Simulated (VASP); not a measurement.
Crystal: AlCu3.

```
Cu Al
1.0
     0.00000    2.88801    2.88801
     2.88801    0.00000    2.88801
     2.88801    2.88801    0.00000
Cu Al
3 1
Direct
  0.75000 0.75000 0.75000
  0.25000 0.25000 0.25000
  0.50000 0.50000 0.50000
  0.00000 0.00000 0.00000
```

The cell comes from a database or a generator and needn't be the stable form of this composition.

- Program: VASP 6.6.1
- Task: single point
- Functional: PBE
- Potentials or basis: VASP PAW PBE potentials, release 64 (Cu, Al)
- Cutoff: 520 eV
- k mesh: 8 × 8 × 8
- Occupations: fermi-dirac, width 0.05 eV
- Spin: no spin polarisation

On this cell: pressure 6.4 GPa; largest force zero by symmetry; band gap on the k mesh none (metal or under the smearing width).

The same run follows on a disturbed copy (atoms moved at random, drawn with an rms of 0.05 Å):

```
CELL_PARAMETERS angstrom
0.00000 2.88801 2.88801
2.88801 0.00000 2.88801
2.88801 2.88801 0.00000
ATOMIC_POSITIONS crystal
Cu 0.75721 0.75143 0.74816
Cu 0.25563 0.25694 0.25137
Cu 0.48943 0.49828 0.51088
Al 0.99419 0.98404 0.00658
```

Problem. What does the disturbed cell give?

Solution. The energy (extrapolated to zero smearing) moves by +13.3 meV/atom; pressure 6.8 GPa; largest force 0.724 eV/Å; band gap on the k mesh none (metal or under the smearing width).

Forces in eV/Å, atoms in the order of the input:
```
Cu  -0.003 -0.139 -0.494
Cu  -0.173 -0.063 -0.552
Cu  -0.124  0.126  0.391
Al   0.300  0.076  0.655
```

Stress tensor (GPa, compression positive):
```
6.99 0.03 0.18
0.03 6.97 0.20
0.18 0.20 6.52
```

Time and hardware: of two timed runs behind this (PBE single point; inputs of 4 atoms), the shorter took 21 s of wall time and the longer 2.8 min, on one MPI rank of Intel Xeon 6975P-C (Granite Rapids). Launch command: `mpirun -np 1 vasp_std > vasp.out`. The hosts were shared with other jobs, which can slow a run.
